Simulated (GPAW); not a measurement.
The system is SiO2.

```xyz
6
Lattice="4.2332 0.0000 0.0000 0.0000 4.2332 0.0000 0.0000 0.0000 2.6935" Properties=species:S:1:pos:R:3 pbc="T T T"
Si    0.0000    0.0000    0.0000
Si    2.1166    2.1166    1.3467
O     3.4155    0.8177    1.3467
O     1.2989    1.2989    0.0000
O     0.8177    3.4155    1.3467
O     2.9343    2.9343    0.0000
```

The cell comes from a database or a generator and needn't be the stable form of this composition.

| Item | Value |
| --- | --- |
| Program | GPAW 26.7.0 |
| Task | relaxation of cell and atoms |
| Functional | PBEsol |
| Dispersion | D3(BJ) |
| Potentials or basis | PAW data sets generated in the run's folder for this functional |
| Cutoff | 800 eV |
| Basis | pw |
| k mesh | 5 × 5 × 7 |
| Occupations | fermi-dirac, width 0.05 eV |
| Spin | no spin polarisation |

At the start: pressure -6.3 GPa; volume 8.04 Å³/atom.

Question: How do energy, volume and symmetry change on relaxing?

Answer: Over 8 steps the energy falls by 3.9 meV/atom and the volume is 7.85 Å³/atom (-2.4 %); space group P4_2/mnm (No. 136, to 0.05 Å).

Step by step:
```
step  energy change (eV)  largest force (eV/Å)  pressure (GPa)  volume (Å³)
   1              0.0000                0.0582           -6.34        48.27
   2             -0.0042                0.0490           -5.74        48.16
   3             -0.0215                0.0280            0.17        47.15
   4             -0.0217                0.0126            0.05        47.17
   5             -0.0225                0.0414           -0.06        47.19
   6             -0.0228                0.0566            0.01        47.17
   7             -0.0231                0.0441            0.11        47.13
   8             -0.0232                0.0169            0.09        47.12
```

Final structure:
```
Si O
1.0
     4.18834    0.00000    0.00000
     0.00000    4.18834    0.00000
     0.00000    0.00000    2.68601
Si O
2 4
Direct
  0.00000 0.00000 0.00000
  0.50000 0.50000 0.50000
  0.80554 0.19446 0.50000
  0.30554 0.30554 0.00000
  0.19446 0.80554 0.50000
  0.69446 0.69446 0.00000
```

Caveat: the real-space grid changes only in steps as the cell moves.

The PBEsol+D3(BJ) cell relaxation behind this (6 atoms in its input) took 10 min on one thread of Intel Xeon at 2.5 GHz (Skylake/Cascade Lake). The host was shared with other jobs.
